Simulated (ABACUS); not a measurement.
An input for ABACUS 3.10.1 (LiPd):

INPUT

```
INPUT_PARAMETERS
suffix              LiPd
calculation         scf
basis_type          lcao
pseudo_dir          ./
orbital_dir         ./
symmetry            1
dft_functional      pbe
ecutwfc             100
pseudo_rcut         10
nspin               1
nbands              11
ks_solver           genelpa
smearing_method     fd
smearing_sigma      0.00367493
scf_thr             1e-07
scf_nmax            100
mixing_type         broyden
mixing_beta         0.7
cal_force           1
cal_stress          1
out_mul             1
```

The input STRU:

```
ATOMIC_SPECIES
Pd 106.4200 Pd.upf
Li 6.9400 Li.upf

NUMERICAL_ORBITAL
Pd_confined-atom_7au_1s1p1d.orb
Li_confined-atom_8au_2s.orb

LATTICE_CONSTANT
1.8897261246

LATTICE_VECTORS
2.7108086386 0.0000000000 0.0000000000
-1.3554043193 2.3476291459 0.0000000000
0.0000000000 0.0000000000 4.0462783807

ATOMIC_POSITIONS
Direct

Pd
0.0
1
0.3333333333 0.6666666667 0.5000000000 1 1 1

Li
0.0
1
0.0000000000 0.0000000000 0.0000000000 1 1 1
```

KPT

```
K_POINTS
0
Gamma
11 11 7 0 0 0
```

Potentials or basis: PseudoDojo NC SR 0.4.1 PBE standard, SZ LCAO (the cutoffs set its grid).

The run is started by

```console
$ OMP_NUM_THREADS=1 mpirun -np 4 abacus > log
```

Task: What does the program do with it?

Result: The run stopped without a result. It printed:

running log:

```text
ABACUS v3.10.1

               Atomic-orbital Based Ab-initio Computation at UStc

 ------------------------------------------------------------------------------------

 READING GENERAL INFORMATION
                           global_out_dir = OUT.LiPd/
                           global_in_card = INPUT
                               pseudo_dir = ./
[... 77 lines left out ...]
            AUTOSET number of electrons:  = 21
                           occupied bands = 11
 !!!!!!!!!!!!!!!!!!!!!!!!!!!!!!!!!!!!!!!!!!!!!!!!!!!!!!!!!
                         NOTICE
 !!!!!!!!!!!!!!!!!!!!!!!!!!!!!!!!!!!!!!!!!!!!!!!!!!!!!!!!!

 for smearing, num. of bands > num. of occupied bands
 CHECK IN FILE : OUT.LiPd/warning.log

 !!!!!!!!!!!!!!!!!!!!!!!!!!!!!!!!!!!!!!!!!!!!!!!!!!!!!!!!!
                         NOTICE
 !!!!!!!!!!!!!!!!!!!!!!!!!!!!!!!!!!!!!!!!!!!!!!!!!!!!!!!!!
 Check in file : OUT.LiPd/warning.log
```

On the terminal:

```text
ABACUS v3.10.1
4,Local thread limit: 64

               Atomic-orbital Based Ab-initio Computation at UStc

 !!!!!!!!!!!!!!!!!!!!!!!!!!!!!!!!!!!!!!!!!!!!!!!!!!!!!!!!!
                         NOTICE
 !!!!!!!!!!!!!!!!!!!!!!!!!!!!!!!!!!!!!!!!!!!!!!!!!!!!!!!!!

 for smearing, num. of bands > num. of occupied bands
 CHECK IN FILE : OUT.LiPd/warning.log

 !!!!!!!!!!!!!!!!!!!!!!!!!!!!!!!!!!!!!!!!!!!!!!!!!!!!!!!!!
                         NOTICE
 !!!!!!!!!!!!!!!!!!!!!!!!!!!!!!!!!!!!!!!!!!!!!!!!!!!!!!!!!
```

Time and hardware: the PBE equation of state behind this (2 atoms in its input) lasted 0.14 s of wall time on 4 MPI ranks of Intel Xeon at 2.8 GHz (Skylake/Cascade Lake). The host was shared with other jobs.
